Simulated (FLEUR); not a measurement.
Here is a FLEUR MaX-R8.1 (later development tree) calculation.

The input inp.xml:

```xml
<?xml version="1.0" encoding="UTF-8" standalone="no"?>
<fleurInput fleurInputVersion="0.39">
   <comment>
      CuO                                                                                                 
   </comment>
   <calculationSetup>
      <cutoffs Kmax="5.19" Gmax="16.1" GmaxXC="16.1" numbands="0"/>
      <scfLoop itmax="60" minDistance="0.00001" maxIterBroyd="15" imix="Anderson" alpha="0.05" precondParam="0.0" spinf="2.0" sdNocoIR="T"/>
      <coreElectrons ctail="T" frcor="F" kcrel="0" coretail_lmax="0"/>
      <xcFunctional name="PBEs" relativisticCorrections="F"/>
      <magnetism jspins="1"/>
      <soc l_soc="F" theta="0.0" phi="0.0" spav="F"/>
      <expertModes spex="0" secvar="F"/>
      <geometryOptimization l_f="F" forcealpha="1.0" forcemix="BFGS" epsdisp="0.00001" epsforce="0.00001"/>
      <ldaU l_linMix="F" mixParam="0.05" spinf="1.0"/>
   </calculationSetup>
   <cell>
      <bzIntegration valenceElectrons="50.0" mode="hist" fermiSmearingEnergy="0.00183747">
         <kPointListSelection listName="default-1"/>
         <!-- k-points included here -->
         <xi:include xmlns:xi="http://www.w3.org/2001/XInclude" href="kpts.xml"> </xi:include>
      </bzIntegration>
      <!-- symmetry operations included here -->
      <xi:include xmlns:xi="http://www.w3.org/2001/XInclude" href="sym.xml"> </xi:include>
      <bulkLattice scale="1.0">
         <bravaisMatrix>
            <row-1>    4.4307463580433897    -3.2378567418896398     0.0000000000000000</row-1>
            <row-2>    4.4307463580433897     3.2378567418896398     0.0000000000000000</row-2>
            <row-3>   -1.6262120466597478     0.0000000000000000     9.5609491270371745</row-3>
         </bravaisMatrix>
      </bulkLattice>
   </cell>
   <atomSpecies>
      <species name="Copper (Cu)" element="Cu" atomicNumber="29">
         <mtSphere radius="1.89" gridPoints="625" logIncrement="0.019"/>
         <atomicCutoffs lmax="8" lnonsphr="8"/>
         <electronConfig flipSpins="F">
            <coreConfig>(1s1/2) (2s1/2) (2p1/2) (2p3/2)</coreConfig>
            <valenceConfig>(3s1/2) (3p1/2) (3p3/2) (4s1/2) (3d3/2) (3d5/2)</valenceConfig>
            <stateOccupation state="(4s1/2)" spinUp="0.500000" spinDown="0.500000"/>
         </electronConfig>
         <energyParameters s="4" p="4" d="3" f="4"/>
         <lo type="SCLO" l="0" n="3" eDeriv="0"/>
         <lo type="SCLO" l="1" n="3" eDeriv="0"/>
         <lo type="SCLO" l="1" n="3" eDeriv="1"/>
         <lo type="SCLO" l="2" n="3" eDeriv="2"/>
         <lo type="SCLO" l="3" n="4" eDeriv="2"/>
      </species>
      <species name="Oxygen (O)" element="O" atomicNumber="8">
         <mtSphere radius="1.45" gridPoints="481" logIncrement="0.022"/>
         <atomicCutoffs lmax="8" lnonsphr="8"/>
         <electronConfig flipSpins="F">
            <coreConfig>(1s1/2)</coreConfig>
            <valenceConfig>(2s1/2) (2p1/2) (2p3/2)</valenceConfig>
            <stateOccupation state="(2p1/2)" spinUp="0.666667" spinDown="0.666667"/>
            <stateOccupation state="(2p3/2)" spinUp="1.333333" spinDown="1.333333"/>
         </electronConfig>
         <energyParameters s="2" p="2" d="3" f="4"/>
         <lo type="SCLO" l="0" n="2" eDeriv="2"/>
         <lo type="SCLO" l="1" n="2" eDeriv="2"/>
         <lo type="SCLO" l="2" n="3" eDeriv="2"/>
      </species>
   </atomSpecies>
   <atomGroups>
      <atomGroup species="Copper (Cu)">
         <relPos label="                   1">.4968000000 .0032000000 1.000/2.000</relPos>
         <relPos label="                   2">.0032000000 .4968000000 .0000000000</relPos>
         <force calculate="T" relaxXYZ="TTT"/>
      </atomGroup>
      <atomGroup species="Oxygen (O)">
         <relPos label="                   3">.4056000000 -.4286000000 -.2463000000</relPos>
         <relPos label="                   4">-.4286000000 .4056000000 .2537000000</relPos>
         <force calculate="T" relaxXYZ="TTT"/>
      </atomGroup>
   </atomGroups>
   <output dos="F" band="F" slice="F">
      <checks vchk="F" cdinf="F"/>
      <bandDOS minEnergy="-.5*Htr" maxEnergy="0.5*Htr" sigma="0.015" storeEVData="T"/>
      <vacuumDOS vacdos="F" integ="F" star="F" nstars="0" locx1="0.0" locy1="0.0" locx2="0.0" locy2="0.0" nstm="0" tworkf="0.0"/>
      <unfoldingBand unfoldBand="F" supercellX="1" supercellY="1" supercellZ="1"/>
      <plotting iplot="0" polar="F">
         <plot TwoD="T" vec1="  1.0  0.0  0.0" vec2="  0.0  1.0  0.0" vec3="  0.0  0.0  1.0" zero="  0.0  0.0  0.0" file="plot"/>
      </plotting>
      <chargeDensitySlicing numkpt="0" minEigenval="0.0" maxEigenval="0.0" nnne="0" pallst="F"/>
      <specialOutput eonly="F"/>
      <moessbauerParams electricFieldGradient="T" isomerShift="T" coreHyperfine="T" valenceHyperfine="T"/>
      <magneticCircularDichroism mcd="F" energyLo="-10.0" energyUp="0.0"/>
   </output>
  <!-- We include the file relax.xml here to enable relaxations (see documentation) -->
  <xi:include xmlns:xi="http://www.w3.org/2001/XInclude" href="relax.xml"> <xi:fallback/> </xi:include>
</fleurInput>
```

Contents of crystal.txt:

```
CuO
&input cartesian=F /
2.3446500000  -1.7134000000  0.0000000000
2.3446500000  1.7134000000  0.0000000000
-0.8605543552  0.0000000000  5.0594363927
1.8897261246
1.0 1.0 1.0

4
29 0.4968000000  0.0032000000  0.5000000000
29 0.0032000000  0.4968000000  0.0000000000
8 0.4056000000  0.5714000000  0.7537000000
8 0.5714000000  0.4056000000  0.2537000000

&kpt div1=10 div2=10 div3=5 gamma=T /
```

Contents of inp.xml (bands):

```
<?xml version="1.0" encoding="UTF-8" standalone="no"?>
<fleurInput fleurInputVersion="0.39">
   <comment>
      CuO                                                                                                 
   </comment>
   <calculationSetup>
      <cutoffs Kmax="5.19" Gmax="16.1" GmaxXC="16.1" numbands="0"/>
      <scfLoop itmax="60" minDistance="0.00001" maxIterBroyd="15" imix="Anderson" alpha="0.05" precondParam="0.0" spinf="2.0" sdNocoIR="T"/>
      <coreElectrons ctail="T" frcor="F" kcrel="0" coretail_lmax="0"/>
      <xcFunctional name="PBEs" relativisticCorrections="F"/>
      <magnetism jspins="1"/>
      <soc l_soc="F" theta="0.0" phi="0.0" spav="F"/>
      <expertModes spex="0" secvar="F"/>
      <geometryOptimization l_f="F" forcealpha="1.0" forcemix="BFGS" epsdisp="0.00001" epsforce="0.00001"/>
      <ldaU l_linMix="F" mixParam="0.05" spinf="1.0"/>
   </calculationSetup>
   <cell>
      <bzIntegration valenceElectrons="50.0" mode="hist" fermiSmearingEnergy="0.00183747">
         <kPointListSelection listName="path-1"/>
         <!-- k-points included here -->
         <xi:include xmlns:xi="http://www.w3.org/2001/XInclude" href="kpts.xml"> </xi:include>
      </bzIntegration>
      <!-- symmetry operations included here -->
      <xi:include xmlns:xi="http://www.w3.org/2001/XInclude" href="sym.xml"> </xi:include>
      <bulkLattice scale="1.0">
         <bravaisMatrix>
            <row-1>    4.4307463580433897    -3.2378567418896398     0.0000000000000000</row-1>
            <row-2>    4.4307463580433897     3.2378567418896398     0.0000000000000000</row-2>
            <row-3>   -1.6262120466597478     0.0000000000000000     9.5609491270371745</row-3>
         </bravaisMatrix>
      </bulkLattice>
   </cell>
   <atomSpecies>
      <species name="Copper (Cu)" element="Cu" atomicNumber="29">
         <mtSphere radius="1.89" gridPoints="625" logIncrement="0.019"/>
         <atomicCutoffs lmax="8" lnonsphr="8"/>
         <electronConfig flipSpins="F">
            <coreConfig>(1s1/2) (2s1/2) (2p1/2) (2p3/2)</coreConfig>
            <valenceConfig>(3s1/2) (3p1/2) (3p3/2) (4s1/2) (3d3/2) (3d5/2)</valenceConfig>
            <stateOccupation state="(4s1/2)" spinUp="0.500000" spinDown="0.500000"/>
         </electronConfig>
         <energyParameters s="4" p="4" d="3" f="4"/>
         <lo type="SCLO" l="0" n="3" eDeriv="0"/>
         <lo type="SCLO" l="1" n="3" eDeriv="0"/>
         <lo type="SCLO" l="1" n="3" eDeriv="1"/>
         <lo type="SCLO" l="2" n="3" eDeriv="2"/>
         <lo type="SCLO" l="3" n="4" eDeriv="2"/>
      </species>
      <species name="Oxygen (O)" element="O" atomicNumber="8">
         <mtSphere radius="1.45" gridPoints="481" logIncrement="0.022"/>
         <atomicCutoffs lmax="8" lnonsphr="8"/>
         <electronConfig flipSpins="F">
            <coreConfig>(1s1/2)</coreConfig>
            <valenceConfig>(2s1/2) (2p1/2) (2p3/2)</valenceConfig>
            <stateOccupation state="(2p1/2)" spinUp="0.666667" spinDown="0.666667"/>
            <stateOccupation state="(2p3/2)" spinUp="1.333333" spinDown="1.333333"/>
         </electronConfig>
         <energyParameters s="2" p="2" d="3" f="4"/>
         <lo type="SCLO" l="0" n="2" eDeriv="2"/>
         <lo type="SCLO" l="1" n="2" eDeriv="2"/>
         <lo type="SCLO" l="2" n="3" eDeriv="2"/>
      </species>
   </atomSpecies>
   <atomGroups>
      <atomGroup species="Copper (Cu)">
         <relPos label="                   1">.4968000000 .0032000000 1.000/2.000</relPos>
         <relPos label="                   2">.0032000000 .4968000000 .0000000000</relPos>
         <force calculate="T" relaxXYZ="TTT"/>
      </atomGroup>
      <atomGroup species="Oxygen (O)">
         <relPos label="                   3">.4056000000 -.4286000000 -.2463000000</relPos>
         <relPos label="                   4">-.4286000000 .4056000000 .2537000000</relPos>
         <force calculate="T" relaxXYZ="TTT"/>
      </atomGroup>
   </atomGroups>
   <output dos="F" band="T" slice="F">
      <checks vchk="F" cdinf="F"/>
      <bandDOS minEnergy="-.5*Htr" maxEnergy="0.5*Htr" sigma="0.015" storeEVData="T"/>
      <vacuumDOS vacdos="F" integ="F" star="F" nstars="0" locx1="0.0" locy1="0.0" locx2="0.0" locy2="0.0" nstm="0" tworkf="0.0"/>
      <unfoldingBand unfoldBand="F" supercellX="1" supercellY="1" supercellZ="1"/>
      <plotting iplot="0" polar="F">
         <plot TwoD="T" vec1="  1.0  0.0  0.0" vec2="  0.0  1.0  0.0" vec3="  0.0  0.0  1.0" zero="  0.0  0.0  0.0" file="plot"/>
      </plotting>
      <chargeDensitySlicing numkpt="0" minEigenval="0.0" maxEigenval="0.0" nnne="0" pallst="F"/>
      <specialOutput eonly="F"/>
      <moessbauerParams electricFieldGradient="T" isomerShift="T" coreHyperfine="T" valenceHyperfine="T"/>
      <magneticCircularDichroism mcd="F" energyLo="-10.0" energyUp="0.0"/>
   </output>
  <!-- We include the file relax.xml here to enable relaxations (see documentation) -->
  <xi:include xmlns:xi="http://www.w3.org/2001/XInclude" href="relax.xml"> <xi:fallback/> </xi:include>
</fleurInput>
```

Potentials or basis: all-electron, FLAPW.

The run is started by

```console
$ inpgen -f crystal.txt -profile fastHighL
$ # inp.xml edited to the form shown
$ fleur_MPI
$ fleur_MPI   # second run, on inp.xml (bands)
```

Problem. Estimate the band gap along the path.

Solution. None (metal or under the smearing width).

Levels at the corners of the path, in eV from the Fermi level:
```csv
point,band 22,band 23,band 24,band 25,band 26,band 27,band 28,band 29
Γ,-2.19,-2.11,-1.62,0.22,0.92,1.62,5.86,8.05
Y,-2.10,-1.66,-1.19,-0.63,1.07,3.20,6.90,8.41
F,-1.82,-1.33,-1.30,-0.65,0.19,4.10,6.01,8.56
L,-1.64,-1.28,-1.28,-0.42,-0.42,5.08,5.08,8.87
I,-1.78,-1.47,-1.47,-0.29,-0.29,5.73,5.73,8.95
I1,-1.78,-1.47,-1.47,-0.29,-0.29,5.73,5.73,8.95
Z,-2.21,-1.46,-1.46,0.25,0.25,3.83,3.83,11.52
F1,-1.82,-1.33,-1.30,-0.65,0.19,4.10,6.01,8.56
Y,-2.10,-1.66,-1.19,-0.63,1.07,3.20,6.90,8.41
X1,-1.97,-1.39,-1.33,-1.27,0.89,4.75,7.06,7.54
X,-1.97,-1.39,-1.33,-1.27,0.89,4.75,7.06,7.54
Γ,-2.19,-2.11,-1.62,0.22,0.92,1.62,5.86,8.05
N,-1.57,-1.48,-1.38,-0.04,0.29,4.74,6.15,6.85
M,-2.12,-1.71,-1.58,-0.08,0.74,4.99,6.42,7.92
Γ,-2.19,-2.11,-1.62,0.22,0.92,1.62,5.86,8.05
```

Caveat: the run has no spin polarisation; semilocal functionals often make such compounds metallic where correlation or magnetic order opens a gap, which also shifts bond lengths.

Run time: the PBEsol band structure behind this (4 atoms in its input) took 20 min (wall time) on one thread of Arm Neoverse V2. The command was `inpgen -f crystal.txt -profile fastHighL; fleur_MPI; fleur_MPI (bands)`. The host was shared, so the time is rough.
